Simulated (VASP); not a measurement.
# AgBr, excitons by G0W0 and the Bethe-Salpeter equation: which settings are enough?

AgBr, Fm-3m (no. 225), 2 atoms in the cell. PBE, G0W0 and BSE; PAW potentials Ag_GW, Br_GW (PBE set). VASP 6.6.1.

Wanted: first bright excitation within 0.05 eV; spectrum broadened by 0.3 eV (imaginary part of ε) within 12 %.

GW step before the BSE: G0W0.

POSCAR:
```
AgBr
1.0
    0.0000000000      2.8701500000      2.8701500000
    2.8701500000      0.0000000000      2.8701500000
    2.8701500000      2.8701500000      0.0000000000
Ag Br
1 1
Direct
    0.0000000000      0.0000000000      0.0000000000
    0.5000000000      0.5000000000      0.5000000000
```

The series start from Conduction bands in the pairs: 4; Valence bands in the pairs: 3; Largest pair energy (eV): 25; Grid for exchange-like terms: Normal; Cutoff of the response function (eV): 120; Bands in all (NBANDS): 69; Frequency points: 48; k mesh: 3 × 3 × 3. Each series keeps the choices made before it, and each single choice may use up half of a tolerance.

## Conduction bands in the pairs

| Conduction bands in the pairs | First bright excitation (eV) | Spectrum broadened by 0.3 eV (imaginary part of ε), largest deviation against the largest value | Time (s) |
|---|---|---|---|
| 1 | 3.122 | 31 % | 27 |
| 2 | 3.121 | 28 % | 26 |
| 4 | 3.120 | 1.1 % | 28 |
| 6 | 3.120 | 0.43 % | 27 |
| 8 (reference) | 3.120 | 0 % | 28 |

## Valence bands in the pairs

| Valence bands in the pairs | First bright excitation (eV) | Spectrum broadened by 0.3 eV (imaginary part of ε), largest deviation against the largest value | Time (s) |
|---|---|---|---|
| 1 | 3.123 | 47 % | 28 |
| 2 | 3.121 | 20 % | 28 |
| 3 | 3.120 | 16 % | 28 |
| 4 | 3.120 | 13 % | 28 |
| 6 (reference) | 3.117 | 0 % | 29 |

## Largest pair energy (eV)

| Largest pair energy (eV) | First bright excitation (eV) | Spectrum broadened by 0.3 eV (imaginary part of ε), largest deviation against the largest value | Time (s) |
|---|---|---|---|
| 6 | 3.124 | 36 % | 29 |
| 9 | 3.119 | 30 % | 30 |
| 13 | 3.117 | 0.36 % | 30 |
| 18 | 3.117 | 0.007 % | 29 |
| 25 (reference) | 3.117 | 0 % | 29 |

## Grid for exchange-like terms

| Grid for exchange-like terms | First bright excitation (eV) | Spectrum broadened by 0.3 eV (imaginary part of ε), largest deviation against the largest value | Time (s) |
|---|---|---|---|
| Normal | 3.117 | 0 % | 30 |
| Fast | 3.117 | 0.014 % | 28 |

## Cutoff of the response function (eV)

| Cutoff of the response function (eV) | First bright excitation (eV) | Spectrum broadened by 0.3 eV (imaginary part of ε), largest deviation against the largest value | Time (s) |
|---|---|---|---|
| 50 | 2.979 | 15 % | 25 |
| 80 | 3.084 | 6.6 % | 32 |
| 120 | 3.117 | 1.5 % | 30 |
| 160 (reference) | 3.123 | 0 % | 37 |

## Bands in all (NBANDS)

| Bands in all (NBANDS) | First bright excitation (eV) | Spectrum broadened by 0.3 eV (imaginary part of ε), largest deviation against the largest value | Time (s) |
|---|---|---|---|
| 33 | 3.194 | 16 % | 33 |
| 49 | 3.122 | 9.5 % | 30 |
| 69 | 3.117 | 3 % | 30 |
| 109 (reference) | 3.150 | 0 % | 34 |

## Frequency points

| Frequency points | First bright excitation (eV) | Spectrum broadened by 0.3 eV (imaginary part of ε), largest deviation against the largest value | Time (s) |
|---|---|---|---|
| 24 | 3.197 | 13 % | 77 |
| 36 | 3.165 | 11 % | 35 |
| 48 | 3.150 | 2.3 % | 34 |
| 72 (reference) | 3.122 | 0 % | 34 |

## k mesh

| k mesh | First bright excitation (eV) | Spectrum broadened by 0.3 eV (imaginary part of ε), largest deviation against the largest value | Time (s) |
|---|---|---|---|
| 2 × 2 × 2 | 3.005 | 342 % | 31 |
| 3 × 3 × 3 | 3.122 | 68 % | 34 |
| 4 × 4 × 4 | 3.215 | 32 % | 67 |
| 5 × 5 × 5 | 3.268 | 12 % | 138 |
| 6 × 6 × 6 (reference) | 3.309 | 0 % | 264 |

## Question

The rows run from the loosest to the tightest (no order: grid for exchange-like terms). For each series: choose the loosest value from which every tighter one stays within half of the tolerance; where there is no order, keep the first row unless others stay within half of the tolerance and are at least 30 % faster, and then take the fastest.

## Answer

- Conduction bands in the pairs: 4
- Valence bands in the pairs: 6, the tightest run, since the next looser one already misses (convergence isn't shown beyond it)
- Largest pair energy (eV): 13
- Grid for exchange-like terms: Normal
- Cutoff of the response function (eV): 120
- Bands in all (NBANDS): 109, the tightest run, since the next looser one already misses (convergence isn't shown beyond it)
- Frequency points: 72, the tightest run, since the next looser one already misses (convergence isn't shown beyond it)
- k mesh: 6 × 6 × 6, the tightest run, since the next looser one already misses (convergence isn't shown beyond it)

## All choices together

| Input | First bright excitation (eV) | Spectrum broadened by 0.3 eV (imaginary part of ε), largest deviation against the largest value | Time (s) |
|---|---|---|---|
| coarsest mesh, default bands (naive) | 3.008 | 350 % | 24 |
| chosen settings | 3.309 | 3 % | 264 |
| reference settings throughout | 3.325 | 0 % | 673 |

The chosen settings stay within the tolerance of the reference run, but the reference itself isn't shown to be converged in: Valence bands in the pairs, Bands in all (NBANDS), Frequency points, k mesh.

## The input

INCAR.step1:
```
EDIFF = 1E-8 ; ENCUT = 220
ISMEAR = 0 ; KPAR = 4
LASPH = T ; LCHARG = F
LWAVE = T ; PREC = Accurate
SIGMA = 0.02
```

INCAR.step2, as INCAR.step1 but for:
```
- EDIFF = 1E-8
+ ALGO = Exact
+ EDIFF = 1E-7
+ ISTART = 1
+ LOPTICS = T
+ NBANDS = 109
+ NEDOS = 2000
+ NELM = 1
```

INCAR.step3:
```
ALGO = EVGW0 ; ENCUT = 220
ENCUTGW = 120 ; ISMEAR = 0
ISTART = 1 ; KPAR = 4
LASPH = T ; LCHARG = F
LWAVE = T ; NBANDS = 109
NBANDSGW = 25 ; NELMGW = 1
NOMEGA = 72 ; PREC = Accurate
PRECFOCK = Fast ; SIGMA = 0.02
```

INCAR.step4:
```
ALGO = BSE ; ANTIRES = 0
CSHIFT = 0.15 ; ENCUT = 220
ENCUTGW = 120 ; IBSE = 2
ISMEAR = 0 ; ISTART = 1
KPAR = 4 ; LASPH = T
LCHARG = F ; LWAVE = F
NBANDS = 109 ; NBANDSO = 6
NBANDSV = 4 ; NBSEEIG = 4
NOMEGA = 1000 ; OMEGAMAX = 13
PREC = Accurate ; PRECFOCK = Normal
SIGMA = 0.02
```

KPOINTS:
```
Automatic mesh
0
Gamma
  6 6 6
  0 0 0
```

Commands (each step's output is kept before the next begins):
```
cat potpaw_PBE.64/Ag_GW/POTCAR potpaw_PBE.64/Br_GW/POTCAR > POTCAR
cp INCAR.step1 INCAR
mpirun -np 4 vasp_std > vasp.out
cp INCAR.step2 INCAR
mpirun -np 4 vasp_std > vasp.out
cp INCAR.step3 INCAR
mpirun -np 4 vasp_std > vasp.out
cp INCAR.step4 INCAR
mpirun -np 4 vasp_std > vasp.out
```

Limits: The 6×6×6 mesh is coarse for a spectrum: peaks stand apart that a denser mesh merges, and ε at zero frequency can be far too high in small-gap crystals; the k mesh sets how far the pair can spread, so a weakly bound exciton's binding is too large on it; bands, mesh and cutoff of the G0W0 step are small, so absolute energies aren't converged.

The chosen input took VASP 6.6.1 264 s on 4 cores (Intel Xeon Platinum 8559C (Emerald Rapids)), a shared host.

## An input that fails: NBANDSO 1, NBANDSV 1, OMEGAMAX 1

VASP's message: The number of conduction band and valence band pairs is zero. This indicates that NBANDSV or NBANDSO are not properly set up. The VASP default is to set them to the number of occupied orbitals. Try to set them manually. It is also possible that OMEGAMAX is too small; please increase it.

Changed tags against the starting input:
```
(step 4)
- NBANDSO = 3
- NBANDSV = 4
- OMEGAMAX = 25
+ NBANDSO = 1
+ NBANDSV = 1
+ OMEGAMAX = 1.0
```
